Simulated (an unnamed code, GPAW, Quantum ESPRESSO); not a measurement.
# One calculation of Cu3Pd, 3 ways

```
Pd Cu
1.0
     3.69000    0.00000    0.00000
     0.00000    3.69000    0.00000
     0.00000    0.00000    3.69000
Pd Cu
1 3
Direct
  0.00000 0.00000 0.00000
  0.50000 0.50000 0.00000
  0.50000 0.00000 0.50000
  0.00000 0.50000 0.50000
```

Alike in all runs: task equation of state; functional PBEsol; k mesh 7 × 7 × 7; occupations fermi-dirac, width 0.05 eV; no spin polarisation; no spin-orbit coupling.

| program and potentials | plane-wave cutoff (eV) | notes | equilibrium volume (Å³/atom) | bulk modulus (GPa) |
| --- | --- | --- | --- | --- |
| Quantum ESPRESSO, GBRV 1.5 PBEsol | 762 | - | 12.26 | 177.1 |
| unnamed code, all-electron LAPW, scalar-relativistic | - | - | 12.21 | 177.2 |
| GPAW, PAW data sets generated for this functional | 600 | this data set often lies off other programs | 12.33 | 173.2 |

The equilibrium volume spans 12.21 (unnamed code, all-electron LAPW, scalar-relativistic) to 12.33 Å³/atom (GPAW, PAW data sets generated for this functional), with all-electron results at 12.21. The bulk modulus spans 173.2 (GPAW, PAW data sets generated for this functional) to 177.2 GPa (unnamed code, all-electron LAPW, scalar-relativistic), with all-electron results at 177.2. For a metal such a mesh isn't converged, which the comparison doesn't need.

Differences between rows come from potentials, basis sets and numerical settings, since the functional is the same but for its coding. Runs on potential files found faulty are left out.

Wall times with 4 atoms in the input: PBEsol equation of state in the unnamed code, 86 s on 2 threads of Arm Neoverse V2. The hosts were shared, and the unnamed code was a development build. Quantum ESPRESSO was version 7.5.
